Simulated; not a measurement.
# TaW (Cmmm): a series of runs

One crystal, TaW, is run at these levels: PBEsol; tasks: single point, band structure.

All numbers are computed with an electronic-structure code; they aren't measurements. Logs are shortened: lines on timing, memory, paths and dates and some standing lists are left out, and cuts for length are marked.

### Step 1. The structure

Symmetry: Cmmm, No. 65, orthorhombic system. Conventional cell: a = 3.228 Å, b = 4.614 Å, c = 4.521 Å, α = 90.00°, β = 90.00°, γ = 90.00°. W (site symmetry mmm) is surrounded by 4 Ta at 2.78 Å and 4 W at 2.82 Å. Ta (site symmetry mmm) has 4 W at 2.78 Å and 4 Ta at 2.82 Å as nearest neighbours.

The cell comes from a database or a generator and needn't be the stable form of this composition.

### Step 2. Single point, PBEsol, 16.84 Å³/atom (strain_z_fixed_volume = -0.04)

The input, input.yaml:

```yaml
crystal:
  lattice:
    - [1.6474132978, -2.3545980411, 0.0]
    - [1.6474132978, 2.3545980411, 0.0]
    - [0.0, 0.0, 4.3405424736]
  atoms:
    - { symbol: W, position: [0.5, 0.5, 0.5] }
    - { symbol: Ta, position: [0.0, 0.0, 0.0] }
kpoints:
  mp_grid: { grid: [10, 10, 6] }
scf:
  occupations: { method: fermi_dirac, width: 0.05 }
hamiltonian:
  xc: pbesol
  pseudopotentials: { kind: all_electron, lapw: { basis_error: 0.001 } }
output:
  forces: true
  stress: true
  eigenvalues: true
```

Potentials or basis: all-electron LAPW, scalar-relativistic.

On the command line:

```console
$ dft run input.yaml --threads 1 --pin off --max-ram 3072MiB --backend cpu --events-out ev --progress --plain --runs-dir out
```

Output:

```text
Warning: RAYON_NUM_THREADS=1 ignored (pool sized by the plan → 1); use --threads N
LAPW: plane waves up to 8.787 Å⁻¹, error target 1.0e-3 eV per atom; small_component_spin mean_spin; Ta in spheres of 1.369 Å, 43 of its electrons in bands, Dirac shells []; W in spheres of 1.356 Å, 44 of its electrons in bands, Dirac shells [] (how accurate: hamiltonian.pseudopotentials.lapw.basis_error, Limitations)
Engine: dft, x86_64-unknown-linux-gnu
Pseudopotentials: kind: all_electron
Pseudopotential: W, LAPW, valence charge 44, lapw/all_electron/scalar/gaussian/W, Koelling and Harmon's equation, gaussian nucleus
Pseudopotential: Ta, LAPW, valence charge 43, lapw/all_electron/scalar/gaussian/Ta, Koelling and Harmon's equation, gaussian nucleus
Functional definition: PBEsol
  exchange = pbesol_x
  correlation = pbesol_c
Crystal: 2 atoms, lattice volume = 33.674 Å³
Basis set: ecut = 294.15143804920694 eV, 379 PW (Γ), exchange–correlation at level 2
Bands: 53, of which v1, the nominal top of the filled ones, is band 44 counted from 1 (43 counted from 0)
Symmetry: 8 space group operations
Space group: Cmmm (ITA 65), of the structure as read, at distance tolerance 3.2e-5 Å
k-points: 124 of 600
Non-local potential: W, projectors of the file, none
Non-local potential: Ta, projectors of the file, none
Initial density: superposition of atomic densities (chi_scale 0.1, normalization cell, long waves kept (reshape's long-wave potential 0.00 eV rms))
Initial wavefunctions: plane waves of lowest kinetic energy (no species holds an atomic orbital)
Functional: x = pbesol(κ = 0.804, μ = 0.12345679012345678), c = pbesol(β = 0.046)
iter 1 solved again at ethr=3.21e-4 eV; its pass at ethr=1.00e-1 eV (dr2=2.79e-1 eV) is discarded
SCF iter   1: F=—  HF=-863517.821888 eV  |F-HF|=—  |Δ(HF+E_count)|=         —  Δρ=3.41e-2  dr2=2.80e-1  ethr=3.21e-4  ⟨swp⟩=2.9  Hψ=39565  notcnv=0
preconditioner: auto → Kerker (q_TF=auto, 3.196 Å⁻¹)  [metal: Δε(μ)=0.016 eV  Ē_g=27.974 eV  σ=0.050 eV  W_gap=0.08  n_scr=22 (ndim 8)  ℏωp=45.7 eV  f_vac=0.000  D(μ)=0.98/eV (n_scr^D=2)]
SCF iter   2: F=—  HF=-863517.496138 eV  |F-HF|=—  |Δ(HF+E_count)|=   3.26e-1  Δρ=1.81e-2  dr2=9.16e-2  ethr=3.21e-4  ⟨swp⟩=2.0  Hψ=20466  notcnv=0
SCF iter   3: F=—  HF=-863517.459393 eV  |F-HF|=—  |Δ(HF+E_count)|=   3.67e-2  Δρ=1.19e-2  dr2=4.08e-2  ethr=1.05e-4  ⟨swp⟩=2.0  Hψ=19307  notcnv=0
SCF iter   4: F=—  HF=-863517.447995 eV  |F-HF|=—  |Δ(HF+E_count)|=         —  Δρ=6.19e-3  dr2=1.26e-2  ethr=4.69e-5  ⟨swp⟩=2.0  Hψ=19061  notcnv=0
the basis was enlarged: its passes take 599.9 KiB over the memory plan, 1 of 1 planned eigensolver slots
SCF iter   5: F=—  HF=-863517.450377 eV  |F-HF|=—  |Δ(HF+E_count)|=   2.38e-3  Δρ=2.20e-3  dr2=2.84e-3  ethr=1.45e-5  ⟨swp⟩=2.0  Hψ=19180  notcnv=0
SCF iter   6: F=—  HF=-863517.448898 eV  |F-HF|=—  |Δ(HF+E_count)|=   1.48e-3  Δρ=1.31e-3  dr2=6.89e-4  ethr=3.26e-6  ⟨swp⟩=2.0  Hψ=19304  notcnv=0
SCF iter   7: F=—  HF=-863517.448786 eV  |F-HF|=—  |Δ(HF+E_count)|=   1.12e-4  Δρ=6.20e-4  dr2=1.08e-4  ethr=7.92e-7  ⟨swp⟩=2.0  Hψ=19307  notcnv=0
SCF iter   8: F=—  HF=-863517.448754 eV  |F-HF|=—  |Δ(HF+E_count)|=   3.18e-5  Δρ=2.87e-4  dr2=1.97e-5  ethr=1.24e-7  ⟨swp⟩=2.0  Hψ=19305  notcnv=0
iter 9 solved again at ethr=9.86e-10 eV; its pass at ethr=2.27e-8 eV (dr2=8.58e-7 eV) is discarded
SCF iter   9: F=—  HF=-863517.448754 eV  |F-HF|=—  |Δ(HF+E_count)|=   2.31e-7  Δρ=5.03e-5  dr2=8.57e-7  ethr=9.86e-10  ⟨swp⟩=2.0  Hψ=32658  notcnv=0
SCF iter  10: F=—  HF=-863517.448753 eV  |F-HF|=—  |Δ(HF+E_count)|=   8.15e-8  Δρ=1.69e-5  dr2=1.76e-7  ethr=9.85e-10  ⟨swp⟩=2.0  Hψ=19305  notcnv=0
SCF iter  11: F=-863517.448753 eV  HF=-863517.448753 eV  |F-HF|=2.47e-8  |Δ(HF+E_count)|=   3.06e-8  Δρ=5.36e-6  dr2=2.65e-8  ethr=2.03e-10  ⟨swp⟩=2.0  Hψ=19305  notcnv=0
SCF 1 converged in 11 iterations: F = -863517.448753 eV  dr2 = 2.65e-8
SCF converged after 11 iterations
Free energy (F): -863517.448753 eV
Harris-Foulkes:  -863517.448753 eV  (|F-HF|=2.47e-8)
Internal energy: -863517.438755 eV  (E = F + TS)
E sigma→0 (E₀):  -863517.443754 eV
Entropy (-TS):   -0.009999 eV (-4.999 meV/atom)
Fermi energy:    26.547347 eV
--- Per-component energies (eV) ---
  E_band       = -8418.104312
  E_kinetic    = 965447.443652
  E_xc         = -17200.654891
  E_electrostatic = -1811764.227516  (all electrons and nuclei)
  E_smearing   = -0.009999  (= −TS)
  E_closure    = 0.000000  (closes the sum)
  E_atoms      = -863494.621691  (free atoms, spherical and without spin; not in F)
  Σ components = -863517.448753   (vs F -863517.448753, Δ=0.00e0)
  Basis errors (estimates in eV, not in F): energy 2.9e-4 per atom: plane waves 2.5e-4 (1.3e-4 summed), levels above the bands 1.3e-106, relativity 4.5e-8, radial functions 3.8e-5, core shells 5.5e-8; eigenvalues (radial functions only) 2.1e-6; not estimated: angular momenta, meshes, grids; target (lapw.basis_error) 1.0e-3; muffin-tin radii Ta 1.369 Å, W 1.356 Å
--- Forces (eV/Å), atoms counted from 1 ---
  atom   1  W     -0.00000000     0.00000000     0.00000000
  atom   2  Ta     0.00000000     0.00000000     0.00000000
  max |Σ_I F_I| component: 2.76e-30 eV/Å
--- Stress (GPa, compression-positive) ---
       -7.000739       0.000000       0.000000
        0.000000      -8.411727       0.000000
        0.000000       0.000000       3.291304
  P = ⅓ Tr σ = -4.0404 GPa (-40.404 kbar)
--- Band table (eV; the first three rows and the last of 124) ---
  k-point 0: bands = ["-390.3962", "-390.3892", "-390.3748", "-367.3777", "-367.3749", "-367.3738", "-205.6986", "-205.6885", "-205.6737", "-205.6596", "-205.6424", "-189.1643", "-189.1641", "-189.1479", "-189.1427", "-189.1347", "-46.7743", "-40.4441", "-11.1580", "-10.8190", "-10.6564", "-6.9353", "-6.6522", "-6.4922", "-1.0600", "-1.0433", "-1.0413", "-1.0302", "-1.0276", "-1.0166", "-0.9865", "7.7466", "7.7617", "7.7667", "7.7842", "7.7843", "7.7845", "7.8231", "18.0828", "21.5674", "24.1109", "25.7650", "26.5900", "27.2477", "28.9091", "29.2635", "29.5145", "30.7778", "30.9046", "34.6330", "37.7934", "39.5773", "40.8810"]
  k-point 1: bands = ["-390.3962", "-390.3892", "-390.3748", "-367.3777", "-367.3749", "-367.3738", "-205.6986", "-205.6885", "-205.6737", "-205.6596", "-205.6424", "-189.1643", "-189.1641", "-189.1479", "-189.1427", "-189.1347", "-46.7741", "-40.4446", "-11.1337", "-10.8152", "-10.6564", "-6.9769", "-6.6591", "-6.4921", "-1.0600", "-1.0434", "-1.0415", "-1.0301", "-1.0276", "-1.0170", "-0.9872", "7.7464", "7.7614", "7.7665", "7.7833", "7.7837", "7.7846", "7.8225", "18.4426", "21.6330", "24.2530", "26.1239", "26.6753", "26.9838", "27.7850", "29.2000", "29.5568", "30.4383", "30.7623", "33.4389", "38.3838", "40.3223", "41.3002"]
  k-point 2: bands = ["-390.3962", "-390.3892", "-390.3748", "-367.3777", "-367.3749", "-367.3738", "-205.6986", "-205.6885", "-205.6737", "-205.6596", "-205.6424", "-189.1643", "-189.1641", "-189.1479", "-189.1427", "-189.1347", "-46.7737", "-40.4455", "-11.0839", "-10.8076", "-10.6562", "-7.0613", "-6.6728", "-6.4918", "-1.0601", "-1.0436", "-1.0418", "-1.0301", "-1.0276", "-1.0177", "-0.9885", "7.7461", "7.7606", "7.7661", "7.7816", "7.7825", "7.7848", "7.8214", "19.4228", "21.5479", "24.6406", "26.3674", "26.3824", "26.8805", "27.1551", "28.7123", "29.0781", "29.9564", "30.5101", "31.2205", "39.9057", "42.1467", "42.2668"]
  k-point 123: bands = ["-390.3962", "-390.3892", "-390.3748", "-367.3777", "-367.3749", "-367.3738", "-205.6986", "-205.6885", "-205.6737", "-205.6596", "-205.6424", "-189.1643", "-189.1642", "-189.1479", "-189.1427", "-189.1347", "-46.7089", "-40.3492", "-11.3749", "-11.0954", "-10.9335", "-7.4738", "-7.0738", "-6.9205", "-1.0621", "-1.0548", "-1.0408", "-1.0276", "-1.0129", "-1.0125", "-1.0057", "7.7486", "7.7489", "7.7637", "7.7820", "7.7895", "7.8003", "7.8023", "23.0115", "23.4781", "23.8957", "24.2115", "26.5481", "27.3855", "27.4140", "28.4173", "31.7673", "33.6367", "34.7970", "34.8130", "35.7058", "37.2908", "40.3841"]
```

Wall time 3.5 min (1 thread of Intel Xeon at 2.50GHz (Skylake/Cascade Lake), shared host); peak memory 0.71 GiB.

Results:

| Property | Result |
| --- | --- |
| Free energy | -863517.4488 eV |
| Pressure | -4.0 GPa |
| Band gap on the k mesh | none (metal or under the smearing width) |

### Step 3. Single point, PBEsol, 16.84 Å³/atom (strain_z_fixed_volume = -0.02)

Changes to input.yaml since step 2:

```diff
@@ -2,5 +2,5 @@
   lattice:
-    - [1.6474132978, -2.3545980411, 0.0]
-    - [1.6474132978, 2.3545980411, 0.0]
-    - [0.0, 0.0, 4.3405424736]
+    - [1.6305163045, -2.3304476792, 0.0]
+    - [1.6305163045, 2.3304476792, 0.0]
+    - [0.0, 0.0, 4.4309704418]
   atoms:
```

Potentials or basis: all-electron LAPW, scalar-relativistic.

On the command line:

```console
$ dft run input.yaml --threads 1 --pin off --max-ram 3072MiB --backend cpu --events-out ev --progress --plain --runs-dir out
```

It took 2.9 min on 1 thread of Intel Xeon at 2.50GHz (Skylake/Cascade Lake), shared host; peak memory 0.7 GiB.

Results (log left out):

```yaml
Free_energy: -863517.4826 eV
Pressure: -4.7 GPa
Band_gap_on_the_k_mesh: none (metal or under the smearing width)
```

### Step 4. Band structure, PBEsol

Changes to input.yaml since step 3:

```diff
@@ -2,5 +2,5 @@
   lattice:
-    - [1.6305163045, -2.3304476792, 0.0]
-    - [1.6305163045, 2.3304476792, 0.0]
-    - [0.0, 0.0, 4.4309704418]
+    - [1.61412879, -2.3070255, 0.0]
+    - [1.61412879, 2.3070255, 0.0]
+    - [0.0, 0.0, 4.52139841]
   atoms:
@@ -10,2 +10,13 @@
   mp_grid: { grid: [10, 10, 6] }
+  band_path:
+    path:
+      - [0.0, 0.0, 0.0]
+      - [0.3723803206, 0.3723803206, 0.0]
+      - [0.0, 0.5, 0.0]
+      - [0.0, 0.5, 0.5]
+      - [0.3723803206, 0.3723803206, 0.5]
+      - [0.0, 0.0, 0.5]
+      - [0.0, 0.0, 0.0]
+      - [-0.5, 0.5, 0.0]
+    npoints: 8
 scf:
```

On the command line:

```console
$ dft run input.yaml --threads 1 --pin off --max-ram 3072MiB --backend cpu --events-out ev --progress --plain --runs-dir out
```

It took 3.1 min on 1 thread of Intel Xeon at 2.50GHz (Skylake/Cascade Lake), shared host; peak memory 0.71 GiB.

The run converged. Its results:

| Property | Result |
| --- | --- |
| Free energy | -863517.4940 eV |
| Pressure | -5.0 GPa |
| Band gap along the path | none (metal or under the smearing width) |

Stress tensor (GPa, compression positive):
```
-4.65  0.00  0.00
 0.00 -5.59  0.00
 0.00  0.00 -4.81
```

Levels at the corners of the path, in eV from the Fermi level:
```csv
point,band 39,band 40,band 41,band 42,band 43,band 44,band 45,band 46,band 47,band 48
Γ,-8.41,-4.95,-2.23,-0.10,0.07,0.39,1.74,2.80,3.02,4.02
X,-3.68,-3.67,-3.42,-2.28,-0.22,3.00,3.20,3.94,4.62,5.09
S,-3.85,-3.35,-2.13,-1.62,-1.20,-0.80,2.32,3.56,3.69,5.17
R,-5.05,-4.90,-2.41,-2.00,1.36,1.78,2.99,3.20,4.42,5.02
A,-2.40,-2.38,-2.19,-2.18,-2.08,-1.77,3.68,3.71,4.37,4.50
Z,-6.18,-5.80,-1.57,-0.84,-0.59,-0.13,2.05,2.10,2.88,3.40
Γ,-8.41,-4.95,-2.23,-0.10,0.07,0.39,1.74,2.80,3.02,4.02
Y,-5.01,-4.48,-4.45,-2.26,1.38,3.49,4.58,5.62,6.38,6.69
```

Caveat: spin-orbit coupling is left out, which moves the levels of the heavy elements.

### Step 5. Band structure, PBEsol

Changes to input.yaml since step 4:

```diff
@@ -25,3 +25,6 @@
   xc: pbesol
-  pseudopotentials: { kind: all_electron, lapw: { basis_error: 0.001 } }
+  pseudopotentials:
+    kind: all_electron
+    lapw: { basis_error: 0.001 }
+    relativity: none
 output:
```

Potentials or basis: all-electron LAPW, non-relativistic.

On the command line:

```console
$ dft run input.yaml --threads 1 --pin off --max-ram 3072MiB --backend cpu --events-out ev --progress --plain --runs-dir out
```

Output:

```text
Warning: RAYON_NUM_THREADS=1 ignored (pool sized by the plan → 1); use --threads N
LAPW: plane waves up to 8.484 Å⁻¹, error target 1.0e-3 eV per atom; Ta in spheres of 1.395 Å, 43 of its electrons in bands, Dirac shells []; W in spheres of 1.383 Å, 44 of its electrons in bands, Dirac shells [] (how accurate: hamiltonian.pseudopotentials.lapw.basis_error, Limitations)
[... 2 set-up lines as earlier in the session ...]
Pseudopotential: W, LAPW, valence charge 44, lapw/all_electron/none/W, Schrödinger's equation, point nucleus
Pseudopotential: Ta, LAPW, valence charge 43, lapw/all_electron/none/Ta, Schrödinger's equation, point nucleus
[... 53 lines left out ...]
        0.000000       6.535306       0.000000
        0.000000       0.000000       8.003967
  P = ⅓ Tr σ = 7.1947 GPa (71.947 kbar)
--- Band table (eV; the first three rows and the last of 124) ---
  k-point 0: bands = ["-360.7481", "-360.7400", "-360.7363", "-339.5923", "-339.5911", "-339.5846", "-207.6623", "-207.6619", "-207.6306", "-207.6261", "-207.6168", "-190.9017", "-190.9004", "-190.8782", "-190.8741", "-190.8718", "-31.3120", "-26.6520", "-8.0020", "-8.0019", "-7.9954", "-7.9899", "-7.9827", "-7.9765", "-7.9470", "-7.3544", "-6.7232", "-6.4955", "-3.5496", "-3.1175", "-2.8578", "1.6022", "1.6070", "1.6087", "1.6125", "1.6128", "1.6217", "1.6628", "20.9631", "22.3136", "24.2344", "26.2696", "26.4469", "26.7430", "29.2868", "29.3284", "29.7209", "30.3274", "30.9428", "33.7446", "38.7387", "40.8119", "41.3612"]
  k-point 1: bands = ["-360.7481", "-360.7400", "-360.7363", "-339.5923", "-339.5911", "-339.5846", "-207.6623", "-207.6619", "-207.6306", "-207.6261", "-207.6168", "-190.9017", "-190.9004", "-190.8782", "-190.8741", "-190.8718", "-31.3109", "-26.6548", "-8.0020", "-8.0019", "-7.9954", "-7.9899", "-7.9827", "-7.9763", "-7.9468", "-7.3127", "-6.7190", "-6.4954", "-3.6083", "-3.1255", "-2.8578", "1.6022", "1.6069", "1.6086", "1.6122", "1.6125", "1.6217", "1.6626", "21.2683", "22.4630", "24.3491", "26.4533", "26.5497", "26.5924", "28.6402", "29.2946", "29.3085", "30.2228", "30.8450", "32.8912", "39.2155", "41.3826", "41.6589"]
  k-point 2: bands = ["-360.7481", "-360.7400", "-360.7363", "-339.5923", "-339.5911", "-339.5846", "-207.6623", "-207.6619", "-207.6306", "-207.6261", "-207.6168", "-190.9017", "-190.9004", "-190.8782", "-190.8741", "-190.8718", "-31.3087", "-26.6602", "-8.0020", "-8.0018", "-7.9953", "-7.9899", "-7.9827", "-7.9760", "-7.9464", "-7.2254", "-6.7107", "-6.4953", "-3.7292", "-3.1416", "-2.8576", "1.6021", "1.6067", "1.6086", "1.6116", "1.6118", "1.6217", "1.6622", "22.0362", "22.8024", "24.6558", "26.0922", "26.3493", "27.3792", "27.5117", "28.6552", "29.2290", "29.8745", "30.6636", "31.1175", "40.4446", "42.2078", "42.7996"]
  k-point 123: bands = ["-360.7481", "-360.7400", "-360.7363", "-339.5923", "-339.5911", "-339.5846", "-207.6623", "-207.6619", "-207.6305", "-207.6261", "-207.6168", "-190.9017", "-190.9004", "-190.8782", "-190.8741", "-190.8717", "-31.0818", "-26.3507", "-8.0135", "-8.0079", "-8.0001", "-7.9783", "-7.9723", "-7.9716", "-7.9622", "-7.6350", "-7.1620", "-6.9756", "-4.3636", "-3.7467", "-3.5011", "1.5943", "1.6015", "1.6031", "1.6182", "1.6264", "1.6318", "1.6423", "23.0996", "23.5153", "24.1424", "24.5517", "26.7123", "27.6092", "27.7750", "28.8171", "31.9736", "33.7723", "35.4985", "35.7109", "38.4672", "39.7535", "41.6900"]
```

Run time: 2.8 min. Hardware: 1 thread of Intel Xeon at 2.50GHz (Skylake/Cascade Lake), shared host; peak memory 0.69 GiB.

What came out:

| Item | Value |
| --- | --- |
| Free energy | -818721.8630 eV |
| Pressure | 7.2 GPa |
| Band gap along the path | none (metal or under the smearing width) |

Stress tensor (GPa, compression positive):
```
7.04 0.00 0.00
0.00 6.54 0.00
0.00 0.00 8.00
```

Levels at the corners of the path, in eV from the Fermi level:
```tsv
point	band 42	band 43	band 44	band 45	band 46	band 47
Γ	-0.70	-0.53	-0.23	2.31	2.36	2.75
X	-2.65	0.16	2.66	2.85	3.30	3.86
S	-1.88	-0.96	-0.62	1.72	3.00	3.12
R	-2.55	2.40	2.53	2.68	2.77	3.73
A	-2.26	-2.10	-1.96	3.13	3.29	3.91
Z	-1.21	-0.83	-0.26	1.47	1.54	2.22
Γ	-0.70	-0.53	-0.23	2.31	2.36	2.75
Y	-2.79	2.40	2.97	3.82	4.89	5.66
```

Caveat: relativity is left out, which matters for the heavier elements; spin-orbit coupling is left out, which moves the levels of the heavy elements.
